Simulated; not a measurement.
# WN: a listed cell, distorted in several ways, part 2 of 2

How do energy, forces, pressure and gap of WN change under further strains and shifts, swapped elements, distortions that keep the symmetry, other functionals? Each case is one self-consistent run.

DFT PBE, scalar-relativistic, plane waves, PAW. Earlier steps stand in the parts before.

## (6) A distortion of lower symmetry

What differs from the listed cell: strain xx, yy, zz, yz, xz, xy = -2.1, -0.6, -2.1, +0.6, +0.5, +0.6 %; atoms moved by 0.15 Å root mean square, at most 0.15 Å.

Contents of input.yaml:

```yaml
crystal:
  lattice:
    - [0.0220542, 2.0652478, 2.0342728]
    - [2.0330751, 0.0232519, 2.0330751]
    - [2.0342728, 2.0652478, 0.0220542]
  atoms:
    - { symbol: W, position: [-0.0513636887, 0.0, 0.0513636887] }
    - { symbol: "N", position: [0.5513636887, 0.5, 0.4486363113] }
basis:
  ecutwfc: 420
kpoints:
  mp_grid: { grid: [16, 16, 16] }
hamiltonian:
  xc: pbe
scf:
  occupations: { method: gaussian, width: 0.1 }
output:
  forces: true
  stress: true
  eigenvalues: true
  populations: true
```

Launch:

```sh
$ dft run input.yaml --threads 1 --pin off --max-ram 1331MiB --backend cpu --events-out ev --progress --plain --runs-dir out
```

What it wrote (excerpt; [...] marks lines left out):

```text
Warning: RAYON_NUM_THREADS=1 ignored (pool sized by the plan → 1); use --threads N
[...]
Pseudopotentials: kind: paw
Pseudopotential: W, paw, valence charge 14, recommended cutoff 420 eV (normal), W.paw
Pseudopotential: N, paw, valence charge 5, recommended cutoff 420 eV (normal), N.paw
Functional definition: PBE
[...]
Crystal: 2 atoms, lattice volume = 16.802 Å³
Basis set: ecut = 420 eV, 331 PW (Γ), exchange–correlation on 40×40×40 points (8 copies of the dense FFT grid, shifted against one another)
Bands: 14, of which v1, the nominal top of the filled ones, is band 10 counted from 1 (9 counted from 0)
Symmetry: 2 space group operations
Space group: C2 (ITA 5), of the structure as read, at distance tolerance 2.6e-5 Å
k-points: 1098 of 4096 (time reversal used)
[...]
SCF iter   1: F=—  HF=-10766.338309 eV  |F-HF|=—  |Δ(HF+E_count)|=         —  Δρ=1.05e-2  dr2=1.20e-2  ethr=1.77e-3  ⟨swp⟩=5.0  Hψ=75860  notcnv=0
[...]
SCF converged after 6 iterations
Free energy (F): -10766.336537 eV
[...]
E sigma→0 (E₀):  -10766.334176 eV
Entropy (-TS):   -0.004723 eV (-2.362 meV/atom)
Fermi energy:    28.331308 eV
[...]
--- Forces (eV/Å), atoms counted from 1 ---
  atom   1  W     -3.96440704    -0.00000000     3.96440704
  atom   2  N      3.96438859     0.00000000    -3.96438859
[...]
--- Stress (GPa, compression-positive) ---
      166.014548       1.403571      28.765674
        1.403571      94.849599       1.403571
       28.765674       1.403571     166.014548
  P = ⅓ Tr σ = 142.2929 GPa (1422.929 kbar)
--- Band table (eV; the first three rows and the last of 1098) ---
  k-point 0: bands = ["-47.1529", "-11.2874", "-11.1288", "-11.0644", "7.1509", "20.9525", "21.5183", "21.8001", "24.3162", "25.9477", "26.9570", "28.5595", "29.5853", "31.3271"]
[...]
--- Löwdin populations: 2 sites ---
  site symbol       q [e]
     0      W     13.3179
     1      N      5.5815
  spilling = 0.005297 (of n_electrons = 19.000000)
```

Run time: 79 s. Hardware: 1 thread of an x86-64 CPU, shared host; peak memory 0.59 GiB.

By site:

```csv
atom,Löwdin electrons
W1,13.32
N2,5.58
```

Sizes of the forces (eV/Å): W1 5.61, N2 5.61.

## (7) Substitution of an element, cell strained: W → Hf, first probe

Against the listed cell: Hf takes all sites of W, and lengths are scaled by 1.033 as a first guess of the size; strain xx, yy, zz, yz, xz, xy = +3.4, +3.4, +3.4, +0.0, +0.0, +0.0 %.

Contents of input.yaml:

```yaml
crystal:
  lattice:
    - [0.0, 2.2071373001, 2.2071373001]
    - [2.2071373001, 0.0, 2.2071373001]
    - [2.2071373001, 2.2071373001, 0.0]
  atoms:
    - { symbol: Hf, position: [0.0, 0.0, 0.0] }
    - { symbol: "N", position: [0.5, 0.5, 0.5] }
basis:
  ecutwfc: 420
kpoints:
  mp_grid: { grid: [8, 8, 8] }
hamiltonian:
  xc: pbe
scf:
  occupations: { method: gaussian, width: 0.1 }
output:
  forces: true
  stress: true
  eigenvalues: true
```

Launch:

```sh
$ dft run input.yaml --threads 1 --pin off --max-ram 1331MiB --backend cpu --events-out ev --progress --plain --runs-dir out
```

What it wrote (excerpt; [...] marks lines left out):

```text
[...]
SCF converged after 6 iterations
Free energy (F): -16108.506300 eV
[...]
E sigma→0 (E₀):  -16108.504210 eV
Entropy (-TS):   -0.004180 eV (-2.090 meV/atom)
Fermi energy:    25.648237 eV
[...]
--- Forces (eV/Å), atoms counted from 1 ---
  atom   1  Hf    -0.00000000    -0.00000000     0.00000000
  atom   2  N      0.00000000    -0.00000000    -0.00000000
[...]
--- Stress (GPa, compression-positive) ---
       28.799821       0.000000       0.000000
       -0.000000      28.799821       0.000000
       -0.000000      -0.000000      28.799821
  P = ⅓ Tr σ = 28.7998 GPa (287.998 kbar)
--- Band table (eV; the first three rows and the last of 29) ---
  k-point 0: bands = ["-36.9097", "-5.2745", "-5.2745", "-5.2745", "7.7099", "13.1708", "13.1708", "13.1708", "13.2178", "13.3435", "13.3435", "13.3435", "22.6574", "22.6574", "22.6574", "25.2184", "25.2184", "25.2184", "27.7500", "27.7500"]
[...]
```

It took 3 s on 1 thread of an x86-64 CPU, shared host; peak memory 0.31 GiB.

## (8) One element swapped, cell strained: W → Hf

Edit input.yaml of step 7 so:

```diff
@@ -11,3 +11,3 @@
 kpoints:
-  mp_grid: { grid: [8, 8, 8] }
+  mp_grid: { grid: [16, 16, 16] }
 hamiltonian:
```

Launch:

```sh
$ dft run input.yaml --threads 1 --pin off --max-ram 1331MiB --backend cpu --events-out ev --progress --plain --runs-dir out
```

What it wrote (excerpt; [...] marks lines left out):

```text
Warning: RAYON_NUM_THREADS=1 ignored (pool sized by the plan → 1); use --threads N
[...]
[... 1 set-up line as earlier in the session ...]
Pseudopotential: Hf, paw, valence charge 26, recommended cutoff 420 eV (normal), Hf.paw
[... 2 set-up lines as earlier in the session ...]
[...]
Crystal: 2 atoms, lattice volume = 21.504 Å³
Basis set: ecut = 420 eV, 411 PW (Γ), exchange–correlation on 48×48×48 points (8 copies of the dense FFT grid, shifted against one another)
Bands: 20, of which v1, the nominal top of the filled ones, is band 16 counted from 1 (15 counted from 0)
[... 1 set-up line as earlier in the session ...]
Space group: Fm-3m (ITA 225), of the structure as read, at distance tolerance 2.8e-5 Å
k-points: 145 of 4096
[...]
SCF iter   1: F=—  HF=-16108.526373 eV  |F-HF|=—  |Δ(HF+E_count)|=         —  Δρ=3.58e-3  dr2=2.89e-3  ethr=1.77e-3  ⟨swp⟩=4.9  Hψ=12553  notcnv=0
[...]
SCF iter   6: F=-16108.525569 eV  HF=-16108.525569 eV  |F-HF|=4.27e-9  |Δ(HF+E_count)|=   3.27e-8  Δρ=7.67e-6  dr2=8.08e-9  ethr=3.23e-10  ⟨swp⟩=5.5  Hψ=11750  notcnv=0
[...]
SCF converged after 6 iterations
Free energy (F): -16108.525569 eV
[...]
E sigma→0 (E₀):  -16108.524069 eV
Entropy (-TS):   -0.002999 eV (-1.499 meV/atom)
Fermi energy:    25.652042 eV
[...]
--- Forces (eV/Å), atoms counted from 1 ---
  atom   1  Hf    -0.00000000    -0.00000000     0.00000000
  atom   2  N      0.00000000     0.00000000     0.00000000
[...]
--- Stress (GPa, compression-positive) ---
       28.476613      -0.000000      -0.000000
        0.000000      28.476613       0.000000
       -0.000000      -0.000000      28.476613
  P = ⅓ Tr σ = 28.4766 GPa (284.766 kbar)
--- Band table (eV; the first three rows and the last of 145) ---
  k-point 0: bands = ["-36.8992", "-5.2651", "-5.2651", "-5.2651", "7.7015", "13.1801", "13.1801", "13.1801", "13.2278", "13.3534", "13.3534", "13.3534", "22.6462", "22.6462", "22.6462", "25.2217", "25.2217", "25.2217", "27.7543", "27.7543"]
[...]
```

It took 10 s on 1 thread of an x86-64 CPU, shared host; peak memory 0.36 GiB.

## (9) Variant: occupations.width 0.005, chi_scale 0.0

Edit input.yaml of step 8 so:

```diff
@@ -15,6 +15,7 @@
 scf:
-  occupations: { method: gaussian, width: 0.1 }
+  occupations: { method: gaussian, width: 0.005 }
+  initial_density: { chi_scale: 0.0 }
 output:
   forces: true
+  eigenvalues: true
   stress: true
-  eigenvalues: true
```

Launch:

```sh
$ dft run input.yaml --threads 1 --pin off --max-ram 1331MiB --backend cpu --events-out ev --progress --plain --runs-dir out
```

What it wrote (excerpt; [...] marks lines left out):

```text
Warning: RAYON_NUM_THREADS=1 ignored (pool sized by the plan → 1); use --threads N
[...]
[... 4 set-up lines as earlier in the session ...]
[...]
Crystal: 2 atoms, lattice volume = 21.504 Å³
Basis set: ecut = 420 eV, 411 PW (Γ), exchange–correlation on 48×48×48 points (8 copies of the dense FFT grid, shifted against one another)
Bands: 20, of which v1, the nominal top of the filled ones, is band 16 counted from 1 (15 counted from 0)
[... 2 set-up lines as earlier in the session ...]
k-points: 145 of 4096
[...]
SCF iter   1: F=—  HF=-16110.488001 eV  |F-HF|=—  |Δ(HF+E_count)|=         —  Δρ=1.64e-1  dr2=7.14e0  ethr=3.10e-3  ⟨swp⟩=5.4  Hψ=11914  notcnv=0
[...]
SCF iter   7: F=-16108.523606 eV  HF=-16108.523606 eV  |F-HF|=4.51e-9  |Δ(HF+E_count)|=   2.32e-6  Δρ=8.97e-6  dr2=6.38e-9  ethr=3.23e-10  ⟨swp⟩=7.7  Hψ=14858  notcnv=0
[...]
SCF converged after 7 iterations
Free energy (F): -16108.523606 eV
[...]
E sigma→0 (E₀):  -16108.523589 eV
Entropy (-TS):   -0.000034 eV (-0.017 meV/atom)
Fermi energy:    25.640713 eV
[...]
--- Forces (eV/Å), atoms counted from 1 ---
  atom   1  Hf    -0.00000000     0.00000000     0.00000000
  atom   2  N      0.00000000    -0.00000000     0.00000000
[...]
--- Stress (GPa, compression-positive) ---
       28.471146      -0.000000      -0.000000
        0.000000      28.471146      -0.000000
       -0.000000       0.000000      28.471146
  P = ⅓ Tr σ = 28.4711 GPa (284.711 kbar)
--- Band table (eV; the first three rows and the last of 145) ---
  k-point 0: bands = ["-36.8994", "-5.2652", "-5.2652", "-5.2652", "7.7013", "13.1801", "13.1801", "13.1801", "13.2278", "13.3534", "13.3534", "13.3534", "22.6460", "22.6460", "22.6460", "25.2217", "25.2217", "25.2217", "27.7542", "27.7542"]
[...]
```

Run time: 13 s. Hardware: 1 thread of an x86-64 CPU, shared host; peak memory 0.35 GiB.

```csv
run,ending,energy change,pressure (GPa),gap (eV),force (eV/Å),cycles,time
step 8,converged,0,28.5,0.00,0.00,6,10 s
variant,converged,+0.2 meV/atom (σ→0),28.5,0.00,0.00,7,13 s
```

Changing the smearing and start hardly moves the energy: +0.2 meV/atom. Cost: 7 SCF cycles against 6.

## (10) Results

What follows sums up all 2 parts.

| step | case | energy (meV/atom) | pressure (GPa) | largest force (eV/Å) | gap on the mesh (eV) |
| --- | --- | --- | --- | --- | --- |
| 2 | a change within the space group | +0.0 | 28.3 | 0.00 | 0.00 |
| 4 | a change within the space group | -32.3 | 17.7 | 0.00 | 0.00 |
| 5 | functional and cell changed: PBEsol | n/a | 88.8 | 0.00 | 0.00 |
| 6 | a distortion of lower symmetry | +860.2* | 142.3 | 5.61 | 0.00 |
| 8 | one element swapped, cell strained: W → Hf | n/a | 28.5 | 0.00 | 0.00 |

Energies are counted from step 2, with the smearing taken to zero; a star marks another k mesh, which can shift energies by itself, so starred rows don't rank against the others. Other atoms or functionals have another zero of energy (n/a). A gap of 0.00 means none on the mesh at this level.

What this shows: Among the distorted cells of the listed formula and level the largest force, 5.61 eV/Å, comes in step 6, shared by 2 atoms. The distorted cells of the listed formula and level show no gap on the mesh. Spin-orbit coupling is left out for Hf, W. Spin polarisation is off in the runs that give these values; a magnetic solution could lie lower.
